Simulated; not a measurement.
Crystal: YbP.

```
Yb P
1.0
     0.00000    2.77575    2.77575
     2.77575    0.00000    2.77575
     2.77575    2.77575    0.00000
Yb P
1 1
Cartesian
  2.7757 2.7757 2.7757
  0.0000 0.0000 0.0000
```

Base run:

| Quantity | Value |
| --- | --- |
| Program | unnamed code |
| Functional | RPBE |
| Potentials or basis | built-in PAW |
| Cutoff | 420 eV (not typed: the program's choice for these potentials) |
| k mesh | 8 × 8 × 8 |
| Occupations | fermi-dirac, width 0.05 eV |
| Spin | collinear spin, ferromagnetic start |
| Starting moments | [1.0, 0.0] μB |

Its results: band gap on the k mesh none (metal or under the smearing width); pressure 5.0 GPa; net moment 0.01 μB per cell.

After a change of settings the same cell gave: band gap on the k mesh none (metal or under the smearing width); pressure 4.3 GPa; net moment 0.00 μB per cell. Which change was it?
A. functional from RPBE to BLYP
B. functional from RPBE to PBEsol
C. functional from RPBE to revPBE
D. functional from RPBE to HSE06; k mesh from 8 × 8 × 8 to 4 × 4 × 4

C.

Caveats: spin-orbit coupling is left out, which moves the levels of the heavy elements; without U or exact exchange the f levels are misplaced, which can close gaps and shift moments and volumes; the PAW data sets come from PBE, with cores solved anew for the run's functional, which leaves a small shift of forces and pressure; the starting moments weren't kept.

Runs at the PBE level aren't shown here.

Wall-clock times with 2 atoms in the input: PBEsol band structure, 6.2 s; BLYP band structure, 6.2 s; revPBE band structure, 7 s; RPBE band structure, 7.4 s; HSE06 band structure, 3.5 min. They ran on 2 threads of Arm Neoverse V1. Launch command: `dft run input.yaml --threads 2 --pin off --max-ram 5632MiB --backend cpu --events-out ev --progress --plain --runs-dir out`. Each time covers all that its run computed. The hosts were shared, and the program was a development build.
